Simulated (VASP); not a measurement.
Write the native input for VASP 6.6.1 that does the following.

| Property | Result |
| --- | --- |
| Task | Born charges and dielectric tensor |
| Functional | LDA |
| Potentials or basis | VASP PAW LDA potentials, release 64 (Si, O) |
| Cutoff | 600 eV |
| k mesh | 6 × 6 × 4 |
| Occupations | gaussian, width 0.02 eV |
| Spin | no spin polarisation |
| Further INCAR settings | ALGO = Normal; EDIFF = 1e-08; IBRION = 8; NSW = 1 |

The structure of SiO2 lies in POSCAR:

```
SiO2
1.0
    4.8609400000      0.0000000000      0.0000000000
   -2.4304700000      4.2097000000      0.0000000000
    0.0000000000      0.0000000000      5.3631000000
Si O
3 6
Direct
    0.5363600000      0.0000000000      0.3333300000
    1.0000000000      0.5363600000      0.6666700000
    0.4636400000      0.4636400000      0.0000000000
    0.4110000000      0.1332600000      0.1111200000
    0.8667400000      0.2777400000      0.4444500000
    0.7222600000      0.5890000000      0.7777900000
    0.1332600000      0.4110000000      0.8888800000
    0.2777400000      0.8667400000      0.5555500000
    0.5890000000      0.7222600000      0.2222100000
```

The input as run:

INCAR

```
PREC = Accurate ; ENCUT = 600
EDIFF = 1E-8 ; ISMEAR = 0
SIGMA = 0.02 ; LREAL = F
LASPH = T ; NELM = 100
ALGO = Normal ; ISIF = 2
LWAVE = F ; LCHARG = F
GGA = CA ; LEPSILON = T
IBRION = 8 ; NSW = 1
```

KPOINTS

```
Automatic mesh
0
Gamma
  6 6 4
```

Potentials or basis: VASP PAW LDA potentials, release 64 (Si, O).

Launch:

```bash
$ cat potpaw_LDA.64/Si/POTCAR potpaw_LDA.64/O/POTCAR > POTCAR
$ mpirun -np 1 vasp_std > vasp.out
```

It gave:

```json
{
 "Band gap on the k mesh": "5.83 eV, indirect (least direct gap 6.12 eV)",
 "Electronic dielectric tensor (diagonal)": "2.52, 2.52, 2.55",
 "Born charges (mean of the diagonal)": "Si +3.34; O -1.67 e",
 "Highest phonon frequency at Γ, LO-TO splitting left out": "1148 cm⁻¹"
}
```

Caveat: the cell was measured hot, at 923 K.

It took 66 min on 1 thread of Intel(R) Xeon(R) 6975P-C (Granite Rapids), with other jobs on the host, peak memory 0.82 GiB.
